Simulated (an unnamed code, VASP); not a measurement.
# Al3Ni2 in VASP and in the unnamed code

```
Al Ni
1.0
     4.05350    0.00000    0.00000
    -2.02675    3.51044    0.00000
     0.00000    0.00000    4.88174
Al Ni
3 2
Cartesian
  0.0000 0.0000 0.0000
  0.0000 2.3403 3.1613
  2.0268 1.1701 1.7205
  0.0000 2.3403 0.7161
  2.0268 1.1701 4.1657
```

The cell comes from a database or a generator and needn't be the stable form of this composition.

Alike in both runs: functional PBE; k mesh 6 × 6 × 4; occupations gaussian, width 0.1 eV; no spin polarisation.

The unnamed code relaxed the structure, and its values are those at the end. VASP's run is a single point on that final structure, the one shown.

```csv
,VASP,unnamed code
version,VASP 6.6.1,unnamed code
potentials or method,"VASP PAW PBE potentials, release 64 (Al, Ni)","scalar-relativistic, plane waves, PAW"
plane-wave cutoff (eV),520,420
valence electrons in the cell,29,45
```

```tsv
	VASP	unnamed code	unnamed code less VASP
gap on the k mesh at the Fermi level (eV)	none	none	-
pressure (GPa)	0.1	0.1	+0.03
rms of the force components (eV/Å)	0.006	0.004	-0.0018
```

A gap of «none» marks a metal or a gap that the smearing closes. The two sets of potentials don't hold the same shells in valence. The unnamed code warned: «structure_snapped_to_symmetry».

Spin polarisation is off, so any magnetic state and its effect on volume and gap are missing.
